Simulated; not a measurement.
Sn2Pt: equation of state with PBE

The system is Sn2Pt.

```
Pt Sn
1.0
     0.00000    3.21250    3.21250
     3.21250    0.00000    3.21250
     3.21250    3.21250    0.00000
Pt Sn
1 2
Direct
  0.00000 0.00000 0.00000
  0.75000 0.75000 0.75000
  0.25000 0.25000 0.25000
```

| Item | Value |
| --- | --- |
| Program | unnamed code |
| Task | equation of state |
| Functional | PBE |
| Potentials or basis | built-in PAW |
| Cutoff | 420 eV |
| Density cutoff | 1680 eV |
| k mesh | 7 × 7 × 7 |
| Occupations | fermi-dirac, width 0.05 eV |
| Spin | no spin polarisation |

```yaml
Equilibrium_volume: "23.43 Å³/atom (rough: see the caveat)"
Bulk_modulus: 97 GPa (rough)
```

Energy against volume, from the lowest point:
```
volume (Å³/atom)  energy (meV/atom)
          20.776             115.05
          21.218              76.77
          21.660              47.26
          22.102              25.62
          22.544              11.00
          22.986               2.71
          23.428               0.00
```

All runs of the series together: 8.4 s on 2 threads of Arm Neoverse V2 (shared host).

Caveat: the minimum lies near or beyond the end of the volumes run. Spin-orbit coupling is left out, which matters for the levels of Pt.
